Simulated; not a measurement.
The system is ScPt.

```
Pt Sc
1.0
     3.27000    0.00000    0.00000
     0.00000    3.27000    0.00000
     0.00000    0.00000    3.27000
Pt Sc
1 1
Direct
  0.00000 0.00000 0.00000
  0.50000 0.50000 0.50000
```

- Program: an electronic-structure code
- Task: single point
- Functional: PBE
- Potentials or basis: all-electron LAPW, scalar-relativistic
- Cutoff: 239 eV (chosen from the basis error)
- Basis error allowed: 0.001 eV/atom
- k mesh: 8 × 8 × 8
- Occupations: fermi-dirac, width 0.05 eV
- Spin: no spin polarisation

On this cell: pressure 4.3 GPa; largest force zero by symmetry; band gap on the k mesh none (metal or under the smearing width).

The same run follows on a disturbed copy (atoms moved at random, drawn with an rms of 0.05 Å):

```
Pt Sc
1.0
     3.27000    0.00000    0.00000
     0.00000    3.27000    0.00000
     0.00000    0.00000    3.27000
Pt Sc
1 1
Direct
  0.99747 0.00068 0.00738
  0.48964 0.48559 0.51863
```

Task: What changes?

Result: The energy (extrapolated to zero smearing) moves by +4.3 meV/atom; pressure 4.5 GPa; largest force 0.264 eV/Å; band gap on the k mesh none (metal or under the smearing width).

Forces on the atoms (eV/Å):
```
Pt  -0.102 -0.195  0.146
Sc   0.102  0.195 -0.146
```

Stress tensor (GPa, compression positive):
```
 4.55  0.07 -0.05
 0.07  4.52 -0.10
-0.05 -0.10  4.54
```

Cost: of two timed runs behind this (PBE single point; inputs of 2 atoms), the shorter needed 11 s of wall time and the longer 1.8 min, on one thread of Arm Neoverse V2. Launch command: `dft run input.yaml --threads 1 --pin off --max-ram 3072MiB --backend cpu --events-out ev --progress --plain --runs-dir out`. The hosts were shared, so the times are rough. The program was a development build.
